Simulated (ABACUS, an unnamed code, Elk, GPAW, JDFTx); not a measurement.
# Equation of state of SrCl2 under PBEsol

It takes space group Fm-3m (No. 225, cubic). The conventional cell has a = 6.977 Å, b = 6.977 Å, c = 6.977 Å, α = 90.00°, β = 90.00°, γ = 90.00°. Around Sr (site symmetry m-3m) lie 8 Cl at 3.02 Å. Cl (site symmetry -43m) is surrounded by 4 Sr at 3.02 Å.

The cell was scaled at fixed shape and fractions and run with ABACUS, PseudoDojo NC SR 0.4.1 PBEsol standard, plane waves, cutoff 925 eV; PBEsol, k mesh 7 × 7 × 7 on the cell of 3 atoms, fermi-dirac occupations of 0.05 eV, no spin polarisation, no spin-orbit coupling. Energies are those that the program minimises, any entropy of the smearing included.

```tsv
V (Å³/atom)	energy over the lowest row (meV/atom)
26.6009	3.033
27.1669	0.043
27.7329	0.000
28.2989	2.584
28.8648	?
29.4308	14.528
29.9968	23.405
```

Problem. Fit the third-order Birch-Murnaghan form, give V0, B0 and B′, and predict the energy left open.

Solution. With y = (V0/V)^(2/3), E = E0 + (9 V0 B0/16) [(y - 1)³ B′ + (y - 1)² (6 - 4y)]. Least squares through the rows shown give V0 = 27.4559 Å³/atom, E0 = -0.327 meV, B0 = 38.13 GPa (1 eV/Å³ = 160.218 GPa) and B′ = 4.58, with a largest miss of 0.002 meV. At V = 28.8648 the form with these constants gives 7.511 meV; the run gave 7.512 meV an atom. Other set-ups at this level, from all their volumes (Å³/atom, GPa): Elk, all-electron APW+lo, large basis: V0 27.471, B0 38.08; GPAW, PAW data sets generated for this functional: V0 27.602, B0 38.23; JDFTx, PseudoDojo-SR-PBEsol-0.4.1-standard with smoothed tails: V0 27.456, B0 38.13; the unnamed code, all-electron LAPW, scalar-relativistic: V0 27.471, B0 38.11.

Wall times with 3 atoms in the input: PBEsol equation of state in the unnamed code, 34 s on 2 threads. The hosts were shared, so the times are rough. The unnamed code was a development build.
